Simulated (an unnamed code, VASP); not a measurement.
## Two plane-wave programs on Se

```
Se
1.0
     2.81056    0.00000    0.00000
     0.00000    2.81056    0.00000
     0.00000    0.00000    2.81056
Se
1
Direct
  0.00000 0.00000 0.00000
```

This isn't the form of Se at room conditions, which is trigonal, of chains.

Alike in both runs: task relaxation of cell and atoms; functional PBEsol; k mesh 9 × 9 × 9; occupations fermi-dirac, width 0.05 eV; no spin polarisation.

|  | VASP | unnamed code |
| --- | --- | --- |
| version | VASP 6.6.1 | unnamed code |
| potentials or method | VASP PAW PBE potentials, release 64 (Se) | unnamed-code PAW |
| plane-wave cutoff (eV) | 600 | 420 |
| valence electrons in the cell | 6 | 16 |

```tsv
	VASP	unnamed code	unnamed code less VASP
gap on the k mesh at the Fermi level, each at its own relaxed structure (eV)	none	none	-
relaxed volume (Å³/atom)	21.76	21.74	-0.015
relaxed cell length with the largest relative difference (Å)	2.792	2.791	-0.0006
energy change over the relaxation (meV/atom)	-2	-2	-0.3
```

A gap of «none» marks a metal or a gap that the smearing closes. The two sets of potentials don't hold the same shells in valence.

Caveats: the PAW data sets were made with another functional, which shifts forces and pressure a little (VASP); the plane-wave basis is chosen anew once the cell has moved, so the energies of steps on either side of that aren't comparable (unnamed code); the PAW data sets come from PBE, with cores solved anew for the run's functional, which leaves a small shift of forces and pressure (unnamed code).

Cost of the runs:

- unnamed code: 1.9 s of wall time on 2 threads of an Arm Neoverse V1, started by `dft run input.yaml --threads 2 --pin off --max-ram 5632MiB --backend cpu --events-out ev --progress --plain --runs-dir out`.

Each time is that of a single run on a host shared with other jobs, which can slow it. The unnamed code's time covers its whole relaxation, of 4 steps. The unnamed code was a development build.
